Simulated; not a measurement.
Debugging a band structure of LaIO, space group P4/nmm (the Python package of the program (0.2.0)).

Input file `POSCAR`:
```text
LaIO
1.0
   4.14400000    0.00000000    0.00000000
   0.00000000    4.14400000    0.00000000
   0.00000000    0.00000000    9.12600000
La I O
2 2 2
Direct
   0.00000000    0.50000000    0.13500000
   0.50000000    0.00000000    0.86500000
   0.00000000    0.50000000    0.66000000
   0.50000000    0.00000000    0.34000000
   0.00000000    0.00000000    0.00000000
   0.50000000    0.50000000    0.00000000
```

`laio_bands.py`:
```python
# -*- coding: utf-8 -*-
"""Band structure of LaIO."""

import dft as az
from ase.io import read
import numpy as np


def main():
    atoms = read("POSCAR", format="vasp")
    structure = az.Crystal.from_ase(atoms)

    # vertices of the path, as fractions of the reciprocal vectors
    path = [
        ("G", (0.0, 0.0, 0.0)),
        ("X", (0.0, 0.5, 0.0)),
        ("M", (0.5, 0.5, 0.0)),
        ("G", (0.0, 0.0, 0.0)),
        ("Z", (0.0, 0.0, 0.5)),
        ("R", (0.0, 0.5, 0.5)),
    ]
    model = (
        structure.calculation()
        .functional("pbe")
        .pseudopotentials("paw")
        .basis(550)  # plane waves up to this kinetic energy
        .kpoints(length=14)
        .occupations("fixed")  # no smearing
        .band_structure([point for _, point in path], intervals=6)  # levels along the path at the converged density
        .scf(extra_bands=6)
        .density()
    )
    planned = model.session().plan(threads=1)
    facts = planned.describe()
    print("plan:", facts["n_bands"], "bands,", len(facts["kpoints_frac"]), "k-points, plane waves", facts["n_pw_range"], "grid", facts["fft_dense"])
    result = planned.execute()
    summary = result.report()

    print("%-22s %14.5f eV" % ("F = E - TS", summary["free_energy_ev"]))
    print("%-22s %14.5f eV" % ("E", summary["internal_energy_ev"]))
    print("%-22s %14.5f eV" % ("Harris-Foulkes", summary["harris_foulkes_ev"]))
    print("%-22s %14.5f eV" % ("Fermi level", summary["fermi_energy_ev"]))

    rho = result.density()
    total = sum(ch.density_e_per_ang3 for ch in rho.channels[:2]) if len(rho.channels) < 3 else rho.channels[0].density_e_per_ang3
    print("grid", rho.dims, "electrons", round(float(total.mean() * rho.cell_volume_ang3), 4))
    print(f"density range {total.min():.4f} to {total.max():.4f} e/A^3")
    print(np.array2string(total[:: max(rho.dims[0] // 8, 1), :: max(rho.dims[1] // 8, 1), 0], precision=3, suppress_small=True))

    bands = result.band_structure()
    fermi = bands.fermi_energy_ev
    print(f"zero of the bands: {fermi:.3f} eV, the Fermi level found on the SCF mesh")
    levels = bands.channels[0].eigenvalues_ev - fermi
    filled = round(summary["n_electrons"]) // 2
    valence, conduction = levels[:, filled - 1], levels[:, filled]
    print("k (fractions)              top valence  bottom conduction (eV)")
    for k, lo, hi in zip(bands.kpoints_frac, valence, conduction):
        print(f"{k[0]:7.3f} {k[1]:7.3f} {k[2]:7.3f} {lo:12.3f} {hi:13.3f}")
    print(f"on this path: least direct gap {np.min(conduction - valence):.3f} eV, least gap {conduction.min() - valence.max():.3f} eV")


if __name__ == "__main__":
    main()
```

```console
$ python laio_bands.py
plan: 40 bands, 6 k-points, plane waves [4563, 4615] grid [32, 32, 72]
Traceback (most recent call last):
  File "laio_bands.py", line 63, in <module>
    main()
    ~~~~^^
  File "laio_bands.py", line 37, in main
    summary = result.report()
TypeError: 'dict' object is not callable
$ echo $?
1
```

Why does it end like this?

The fault: report is a dict, not a method. The correction:

```diff
--- before
+++ after
@@ -36,3 +36,3 @@
     result = planned.execute()
-    summary = result.report()
+    summary = result.report
```

The mended script runs so:

```console
$ python laio_bands.py
plan: 40 bands, 6 k-points, plane waves [4563, 4615] grid [32, 32, 72]
F = E - TS               -28672.54333 eV
E                        -28672.54333 eV
Harris-Foulkes           -28672.54333 eV
Fermi level                   7.83485 eV
grid (32, 32, 72) electrons 68.0
density range 0.0129 to 18.9045 e/A^3
[[7.637 2.83  0.325 0.195 0.277 0.195 0.325 2.83 ]
 [2.83  1.038 0.206 0.143 0.195 0.143 0.206 1.038]
 [0.325 0.206 0.116 0.206 0.325 0.206 0.116 0.206]
 [0.195 0.143 0.206 1.038 2.83  1.038 0.206 0.143]
 [0.277 0.195 0.325 2.83  7.637 2.83  0.325 0.195]
 [0.195 0.143 0.206 1.038 2.83  1.038 0.206 0.143]
 [0.325 0.206 0.116 0.206 0.325 0.206 0.116 0.206]
 [2.83  1.038 0.206 0.143 0.195 0.143 0.206 1.038]]
zero of the bands: 7.835 eV, the Fermi level found on the SCF mesh
k (fractions)              top valence  bottom conduction (eV)
  0.000   0.000   0.000        0.000         3.113
  0.000   0.083   0.000       -0.010         3.203
  0.000   0.167   0.000       -0.040         3.383
  0.000   0.250   0.000       -0.097         3.538
  0.000   0.333   0.000       -0.182         3.628
  0.000   0.417   0.000       -0.293         3.671
  0.000   0.500   0.000       -0.413         3.709
  0.083   0.500   0.000       -0.524         3.715
  0.167   0.500   0.000       -0.682         3.723
  0.250   0.500   0.000       -0.710         3.733
  0.333   0.500   0.000       -0.773         3.777
  0.417   0.500   0.000       -0.888         3.854
  0.500   0.500   0.000       -0.951         3.894
  0.417   0.417   0.000       -0.812         3.790
  0.333   0.333   0.000       -0.658         3.724
  0.250   0.250   0.000       -0.557         3.808
  0.167   0.167   0.000       -0.330         3.625
  0.083   0.083   0.000       -0.131         3.292
  0.000   0.000   0.000        0.000         3.113
  0.000   0.000   0.083       -0.009         3.116
  0.000   0.000   0.167       -0.036         3.127
  0.000   0.000   0.250       -0.078         3.142
  0.000   0.000   0.333       -0.129         3.158
  0.000   0.000   0.417       -0.180         3.170
  0.000   0.000   0.500       -0.205         3.175
  0.000   0.083   0.500       -0.222         3.259
  0.000   0.167   0.500       -0.268         3.442
  0.000   0.250   0.500       -0.309         3.615
  0.000   0.333   0.500       -0.370         3.660
  0.000   0.417   0.500       -0.396         3.686
  0.000   0.500   0.500       -0.403         3.733
on this path: least direct gap 3.113 eV, least gap 3.113 eV
```

Absolute energies stand on the zero of these potentials, so only differences at equal settings mean something. A total without «per atom» is that of the cell as typed. Along an axis with an odd division the mesh misses the point at one half; a gap read on a finite mesh is an upper bound on this functional's gap. Semilocal gaps usually lie well under measured ones. The computed bands are complete only to about 4.1 eV above the Fermi level. The Fermi level of a run with fixed occupations marks the highest occupied state on its mesh, not mid-gap. An absolute Fermi energy rests on an arbitrary zero of the periodic potential and has no direct meaning. Semilocal functionals put the empty 4f levels of La too low, which can move the conduction edge. Grid values close to the nuclei reflect the PAW or pseudopotential construction, not the all-electron fields. The starting cell is as deposited in a crystallographic database; the results hold for this polymorph, which needn't be the stable one. Levels are Kohn-Sham eigenvalues on this mesh, without spin-orbit coupling. It ran for 5.3 s on 1 thread of Intel(R) Xeon(R) 6975P-C (Granite Rapids), on a shared host, peak memory 0.59 GiB.

(A comment or docstring line of the script was reworded after the run, the code is as it ran; lines on the test bed's own set-up are left out of the output.)
